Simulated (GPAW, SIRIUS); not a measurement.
RhIn: energy against volume and a worked fit

```xyz
2
Lattice="3.1960 0.0000 0.0000 0.0000 3.1960 0.0000 0.0000 0.0000 3.1960" Properties=species:S:1:pos:R:3 pbc="T T T"
In    1.5980    1.5980    1.5980
Rh    0.0000    0.0000    0.0000
```

The cell was scaled at fixed shape and fractions and run with SIRIUS, PseudoDojo 0.4.1 PBEsol standard (scalar relativistic), cutoff 1202 eV; PBEsol, k mesh 8 × 8 × 8 on the cell of 2 atoms, fermi-dirac occupations of 0.05 eV, no spin polarisation, no spin-orbit coupling. Energies are those that the program minimises, any entropy of the smearing included. For a metal such a mesh isn't converged to the digits shown.

| V (Å³/atom) | energy over the lowest row (meV/atom) |
| --- | --- |
| 15.3433 | 32.05 |
| 15.6697 | ? |
| 15.9962 | 2.45 |
| 16.3226 | 0.00 |
| 16.6491 | 4.53 |
| 16.9755 | 15.24 |
| 17.3020 | 31.37 |

Fit the third-order Birch-Murnaghan form, give V0, B0 and B′, and predict the energy left open.

With y = (V0/V)^(2/3), E = E0 + (9 V0 B0/16) [(y - 1)³ B′ + (y - 1)² (6 - 4y)]. Least squares through the rows shown give V0 = 16.2675 Å³/atom, E0 = -0.10 meV, B0 = 174.0 GPa (1 eV/Å³ = 160.218 GPa) and B′ = 5.16, with a largest miss of 0.01 meV. At V = 15.6697 the form with these constants gives 12.78 meV; the run gave 12.80 meV an atom. Other set-ups at this level, from all their volumes (Å³/atom, GPa): GPAW, PAW data sets generated for this functional: V0 16.285, B0 172.4.

Wall-clock times with 2 atoms in the input: PBEsol equation of state in GPAW, 98 s on one thread of Arm Neoverse V2. The hosts were shared, so the times are rough.
